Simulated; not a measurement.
An input for the program (EuZn):

The input input.yaml:

```yaml
crystal:
  lattice:
    - [3.808, 0.0, 0.0]
    - [0.0, 3.808, 0.0]
    - [0.0, 0.0, 3.808]
  atoms:
    - { symbol: Eu, position: [0.0, 0.0, 0.0], spin: 7.04 }
    - { symbol: Zn, position: [0.5, 0.5, 0.5] }
hamiltonian:
  xc: pbe
  pseudopotentials: { kind: nc }
  hubbard: { sites: [{ species: Eu, l: f, u_eff: 5.0 }] }
magnetization:
  spin_polarized: true
kpoints:
  mp_grid: { grid: [7, 7, 7] }
scf:
  occupations: { method: fermi_dirac, width: 0.1 }
output:
  forces: true
  stress: true
  eigenvalues: true
```

Potentials or basis: NC.

Command:

```sh
$ dft run input.yaml --threads 2 --pin off --max-ram 5120MiB --backend cpu --events-out ev --progress --plain --runs-dir out
```

Question: What does the program do with it?

Answer: The run stopped without a result. It printed:

Output:

```text
Error: no pseudopotential record for Eu at <dir> Nothing was run.
  By this build's list the table `kind: nc`, `accuracy: standard` of `hamiltonian.pseudopotentials` has no Eu in this build's library.
Fix: take Eu from another table that serves this run, or name a record of your own for Eu alone.
  `kind`, and `accuracy` or `source` (`level` with this project's own files alone, `core` of norm-conserving files with no table named), under `hamiltonian.pseudopotentials` apply to every element of the deck. For PBE this build's library has files of Eu, which may not all serve this run, under
    kind: nc       accuracy: lanthanide_3plus (`lanthanide_3plus` for 3+ ions alone)
    kind: paw      source: dft or jth, or accuracy: standard or stringent (the limits of `source: dft`: that key's Limitations)
  To change Eu alone, name a record of the deck's `kind` under `hamiltonian.pseudopotentials.paw`, as `Eu: <path>` (`python -m dft.pseudopotential add <file.upf> <file.paw>` makes one from a UPF file).
  `python` is the interpreter of the environment that holds the engine's wheel, or a checkout's `.venv/bin/python`.
```

Cost: the PBE+U single point behind this (2 atoms in its input) lasted 0.04 s of wall time on 2 threads of Arm Neoverse V1, with a peak memory of 0.065 GiB. The host was shared, and the program was a development build.
